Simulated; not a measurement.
# Ti3Ag: what symmetry allows forces and stress to be

```yaml
crystal:
  lattice:
    - [4.02940, 0.00000, 0.00000]
    - [0.00000, 4.02940, 0.00000]
    - [0.00000, 0.00000, 4.03832]
  atoms:
    - { symbol: Ti, position: [0.00000, 0.50000, 0.47553] }
    - { symbol: Ti, position: [0.50000, 0.00000, 0.47553] }
    - { symbol: Ti, position: [0.50000, 0.50000, 0.01531] }
    - { symbol: Ag, position: [0.00000, 0.00000, 0.03364] }
```

Computed with DFT PBE, scalar-relativistic, plane waves, PAW.

Plane waves to 420 eV, a k mesh through Γ of 10×10×10 on the computed 4-atom cell and Gaussian smearing (0.10 eV); no spin polarisation.

This distorted cell has space group P4mm, with 8 operations.

Q: Without a calculation: in which directions can each atom feel a force?

A: A force must be left unchanged by every operation that keeps its atom in place, so it lies in the space that those operations leave fixed. Atoms that the group maps onto each other feel forces of one size.
| atom | site symmetry | operations at the site | equivalent to atom | allowed force (Cartesian) |
| --- | --- | --- | --- | --- |
| Ti1 | 2mm. | 4 | 1 | along (0.00, 0.00, 1.00) |
| Ti2 | 2mm. | 4 | 1 | along (0.00, 0.00, 1.00) |
| Ti3 | 4mm | 8 | 3 | along (0.00, 0.00, 1.00) |
| Ag4 | 4mm | 8 | 4 | along (0.00, 0.00, 1.00) |

That leaves 3 independent force components of 12, tied by 1 condition that the forces sum to zero, so 2 remain. A relaxation in this cell that keeps the symmetry moves the atoms in these directions alone.

Q: And the stress tensor?

A: It must be invariant under the point group, which leaves 2 independent components: yz, xz, xy vanish; xx = yy.

Q: Do the computed values obey this?

A: Yes. Forces (eV/Å):
```
Ti1  0.000  0.000  1.373
Ti2  0.000  0.000  1.373
Ti3  0.000  0.000 -1.003
Ag4  0.000  0.000 -1.743
```

Stress (GPa, compression positive, xx yy zz yz xz xy): 8.71 8.71 7.32 0.00 0.00 0.00. The program imposes the same operations on density, forces and stress, so this confirms the analysis and is no independent test of the calculation.

The PBE single point behind this (4 atoms in its input) needed 24 s on one thread (processor not recorded). The command was `dft run input.yaml --threads 1 --pin off --max-ram 1331MiB --backend cpu --events-out ev --progress --plain --runs-dir out`. The program was a development build.
